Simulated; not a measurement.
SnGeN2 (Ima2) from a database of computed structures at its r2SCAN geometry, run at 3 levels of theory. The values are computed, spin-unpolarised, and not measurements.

The r2SCAN input:
```yaml
crystal:
  lattice:
    - [-2.8297770376, 3.8644091059, 2.5445017607]
    - [2.8297770376, -3.8644091059, 2.5445017607]
    - [2.8297770376, 3.8644091059, -2.5445017607]
  atoms:
    - { symbol: Sn, position: [0.8157929612, 0.4477543577, 0.8680386036] }
    - { symbol: Sn, position: [0.5797157541, 0.9477543577, 0.1319613964] }
    - { symbol: Ge, position: [0.3846658261, 0.5028480528, 0.3818177733] }
    - { symbol: Ge, position: [0.1210302795, 0.0028480528, 0.6181822267] }
    - { symbol: "N", position: [0.0401282448, 0.1446717874, 0.3954564574] }
    - { symbol: "N", position: [0.7492153299, 0.6446717874, 0.6045435426] }
    - { symbol: "N", position: [0.4047268022, 0.9047268022, 0.5] }
    - { symbol: "N", position: [0.4047268022, 0.4047268022, 0.0] }
kpoints:
  mp_grid: { grid: [6, 6, 6] }
  band_path:
    path:
      - [0.0, 0.0, 0.0]
      - [0.5, -0.5, 0.5]
      - [0.384053529, -0.384053529, 0.615946471]
      - [-0.384053529, 0.384053529, 0.384053529]
      - [0.3583875318, 0.3583875318, -0.3583875318]
      - [0.6416124682, -0.3583875318, 0.3583875318]
      - [0.0, 0.5, 0.0]
      - [0.25, 0.25, 0.25]
      - [0.5, 0.0, 0.0]
      - [0.302083, -0.302083, -0.302083]
      - [-0.106771, 0.106771, -0.106771]
      - [0.025, 0.025, 0.475]
    npoints: 1
hamiltonian:
  xc: r2scan
scf:
  occupations: { method: fixed }
  n_extra_bands: 6
output:
  forces: true
  stress: true
  eigenvalues: true
```

Main results, then, where recorded, the levels near the gap in eV from the Fermi energy (columns number the bands from 0), one row a point of the path (Γ, X, F₀, Σ₀, Λ₀, G₀, R, W, S, Σ₀–Γ (0.21), Γ–X (0.21), T–W (0.10)):
```
Crystal: 8 atoms, lattice volume = 111.301 Å³
Symmetry: 4 space group operations
Space group: Ima2 (ITA 46)
```
```
Basis set: ecut = 500 eV, 2821 PW (Γ)
Bands: 44, of which v1, the nominal top of the filled ones, is band 38 counted from 1 (37 counted from 0)
k-points: 46 of 216 (time reversal used)
Free energy (F): -22221.985591 eV
Fermi energy:    11.271838 eV
--- Forces (eV/Å), atoms counted from 1 ---
  atom   1  Sn      0.00000    -0.00104      0.00010
  atom   2  Sn      0.00000      0.00104      0.00010
  atom   3  Ge      0.00000      0.00019    -0.00158
  atom   4  Ge      0.00000    -0.00019    -0.00158
  atom   5  N       0.00000      0.00279    -0.00126
  atom   6  N       0.00000    -0.00279    -0.00126
  atom   7  N       0.00000      0.00000      0.00273
  atom   8  N       0.00000      0.00000      0.00273
--- Stress (GPa, compression-positive) ---
        0.021479       0.000000       0.000000
        0.000000      -0.014860       0.000000
        0.000000       0.000000      -0.003337
  P = ⅓ Tr σ = 0.0011 GPa (0.011 kbar)
```
```tsv
band_33	band_34	band_35	band_36	band_37	band_38	band_39	band_40
-3.157	-2.498	-2.307	-1.556	-1.031	1.298	1.702	5.094
-3.917	-2.182	-2.047	-1.792	-0.793	1.797	3.575	3.654
-3.301	-2.909	-2.456	-1.586	-0.239	1.831	3.414	3.683
-3.301	-2.909	-2.456	-1.586	-0.239	1.831	3.414	3.683
-2.813	-2.536	-2.118	-1.912	-1.583	1.671	2.772	3.182
-2.813	-2.536	-2.118	-1.912	-1.583	1.671	2.772	3.182
-3.865	-2.578	-2.578	-1.140	-1.140	3.308	3.308	3.639
-3.611	-2.470	-2.470	-1.098	-1.098	2.908	2.908	4.119
-3.111	-3.074	-2.120	-1.663	-0.953	2.426	3.043	3.375
-3.549	-2.908	-2.631	-1.432	0.048	1.887	2.736	4.094
-3.128	-2.489	-2.407	-1.701	-1.271	1.012	2.545	4.730
-3.047	-2.672	-2.199	-1.386	-0.148	1.625	2.397	3.519
```

The r2SCAN gap is indirect, 0.96 eV (Σ₀–Γ (0.21 of the way from Σ₀) to Γ–X (0.21 of the way from Γ)), below the direct gap of 1.77 eV at T–W (0.10 of the way from T).

Task: In the first input these blocks are replaced (the band path and keys that only write files left aside):
```yaml
kpoints:
  mp_grid: { grid: [4, 4, 4] }
hamiltonian:
  xc: hse06
```
What comes out?

Result:
```
Basis set: ecut = 420 eV, 2169 PW (Γ)
Bands: 44, of which v1, the nominal top of the filled ones, is band 38 counted from 1 (37 counted from 0)
k-points: 18 of 64 (time reversal used)
Exchange kernel: α = 0.2500, screened, ω = 0.2079 Å⁻¹, Wigner–Seitz truncation, v(0) = 1045.6439 eV·Å³, q-mesh 4×4×4
hybrid outer 1: dexx = +3.549e-2 eV, tail = 1.92e-4 eV
hybrid outer 2: dexx = +2.578e-6 eV, tail = 8.51e-8 eV, Δε = 3.31e-3 eV, ΔF = 2.15e-2 eV/Å
hybrid outer 3: dexx = +2.341e-9 eV, tail = 1.65e-9 eV, Δε = 4.92e-5 eV, ΔF = 2.89e-4 eV/Å
Free energy (F): -22182.662685 eV
Fermi energy:    10.960466 eV
--- Forces (eV/Å), atoms counted from 1 ---
  atom   1  Sn      0.00000    -0.14255    -0.07279
  atom   2  Sn      0.00000      0.14255    -0.07279
  atom   3  Ge      0.00000      0.00538      0.04093
  atom   4  Ge      0.00000    -0.00538      0.04093
  atom   5  N       0.00000      0.01722      0.02981
  atom   6  N       0.00000    -0.01722      0.02981
  atom   7  N       0.00000      0.00000      0.00205
  atom   8  N       0.00000      0.00000      0.00205
--- Stress (GPa, compression-positive) ---
       -1.279326       0.000000       0.000000
        0.000000      -1.224619       0.000000
        0.000000       0.000000      -0.965121
  P = ⅓ Tr σ = -1.1564 GPa (-11.564 kbar)
```
```tsv
band_33	band_34	band_35	band_36	band_37	band_38	band_39	band_40
-3.539	-2.744	-2.517	-1.804	-1.037	1.707	2.314	5.653
-4.207	-2.503	-2.310	-1.908	-0.694	2.270	4.045	4.238
-3.569	-3.227	-2.747	-1.687	-0.168	2.277	3.944	4.216
-3.569	-3.227	-2.747	-1.687	-0.168	2.277	3.944	4.216
-3.100	-2.853	-2.235	-2.173	-1.574	2.100	3.319	3.809
-3.100	-2.853	-2.235	-2.173	-1.574	2.100	3.319	3.809
-4.164	-2.850	-2.850	-1.215	-1.215	3.783	3.783	4.150
-3.875	-2.757	-2.757	-1.166	-1.166	3.390	3.390	4.683
-3.472	-3.258	-2.370	-1.907	-0.983	2.958	3.603	3.857
-3.891	-3.147	-2.924	-1.533	0.113	2.338	3.211	4.642
-3.499	-2.737	-2.621	-1.963	-1.262	1.458	3.140	5.306
-3.299	-2.942	-2.452	-1.481	-0.090	2.077	2.858	4.017
```
With HSE06 the valence top lies at Σ₀–Γ (0.21 of the way from Σ₀) and the conduction bottom at Γ–X (0.21 of the way from Γ), 1.34 eV higher; the smallest vertical gap, at T–W (0.10 of the way from T), is 2.17 eV. With the atoms held, the mean pressure is -1.2 GPa (compression positive). (The program warns that its thresholds are loose for a hybrid's stress.)

Task: Another run on the same cell gave
```
Basis set: ecut = 420 eV, 2169 PW (Γ)
Bands: 44, of which v1, the nominal top of the filled ones, is band 38 counted from 1 (37 counted from 0)
k-points: 18 of 64 (time reversal used)
hybrid outer 1: dexx = +4.917e-2 eV, tail = 2.10e-4 eV
hybrid outer 2: dexx = +4.435e-6 eV, tail = 1.20e-7 eV, Δε = 3.03e-3 eV, ΔF = 2.47e-2 eV/Å
hybrid outer 3: dexx = +6.758e-9 eV, tail = 9.78e-10 eV, Δε = 3.87e-5 eV, ΔF = 5.48e-4 eV/Å
Free energy (F): -22181.436036 eV
Fermi energy:    10.634788 eV
--- Forces (eV/Å), atoms counted from 1 ---
  atom   1  Sn      0.00000    -0.16885    -0.08101
  atom   2  Sn      0.00000      0.16885    -0.08101
  atom   3  Ge      0.00000      0.00657      0.03921
  atom   4  Ge      0.00000    -0.00657      0.03921
  atom   5  N       0.00000      0.02350      0.03867
  atom   6  N       0.00000    -0.02350      0.03867
  atom   7  N       0.00000      0.00000      0.00312
  atom   8  N       0.00000      0.00000      0.00312
--- Stress (GPa, compression-positive) ---
       -1.333170       0.000000       0.000000
        0.000000      -1.324956       0.000000
        0.000000       0.000000      -1.034695
  P = ⅓ Tr σ = -1.2309 GPa (-12.309 kbar)
```
```tsv
band_33	band_34	band_35	band_36	band_37	band_38	band_39	band_40
-3.614	-2.799	-2.564	-1.854	-1.052	2.348	2.978	6.358
-4.274	-2.562	-2.363	-1.958	-0.690	2.910	4.728	4.919
-3.624	-3.287	-2.809	-1.728	-0.159	2.919	4.635	4.899
-3.624	-3.287	-2.809	-1.728	-0.159	2.919	4.635	4.899
-3.160	-2.919	-2.289	-2.221	-1.612	2.740	4.002	4.501
-3.160	-2.919	-2.289	-2.221	-1.612	2.740	4.002	4.501
-4.227	-2.910	-2.910	-1.254	-1.254	4.459	4.459	4.839
-3.935	-2.814	-2.814	-1.203	-1.203	4.067	4.067	5.373
-3.548	-3.325	-2.420	-1.957	-1.016	3.627	4.289	4.545
-3.964	-3.199	-2.985	-1.569	0.121	2.990	3.884	5.326
-3.575	-2.791	-2.669	-2.015	-1.281	2.086	3.823	6.013
-3.357	-2.995	-2.499	-1.522	-0.092	2.731	3.518	4.699
```
Which level of theory gave it?

Result: It is PBE0, judged by the exchange loop and the size of the gap (a near hybrid could fit too), on 4×4×4; the blocks that differ from the first input, but for the band path:
```yaml
kpoints:
  mp_grid: { grid: [4, 4, 4] }
hamiltonian:
  xc: pbe0
```
With PBE0 the valence top lies at Σ₀–Γ (0.21 of the way from Σ₀) and the conduction bottom at Γ–X (0.21 of the way from Γ), 1.97 eV higher; the smallest vertical gap, at T–W (0.10 of the way from T), is 2.82 eV. The mean pressure at these positions is -1.2 GPa, compression counted positive. The stress of a hybrid is loosely converged here.

The hybrids run on coarser meshes, which limits their stresses and small splittings of levels.

Totals of different functionals can't be compared.

The runs are scalar-relativistic, without spin-orbit coupling.

Wall-clock times with 8 atoms in the input: PBE band structure, 14 s; r2SCAN single point, 15 s; PBE relaxation, 27 s; r2SCAN relaxation, 63 s; PBE0 single point, 2 min; HSE06 single point, 2 min. They ran on 4 threads of Arm Neoverse V2. Launch command: `dft run input.yaml --threads 4 --pin off --max-ram 5529MiB --backend cpu --events-out ev --progress --plain --runs-dir out`. The times give a sense of scale, and aren't a controlled comparison. The hosts were shared with other jobs. The program was a development build.
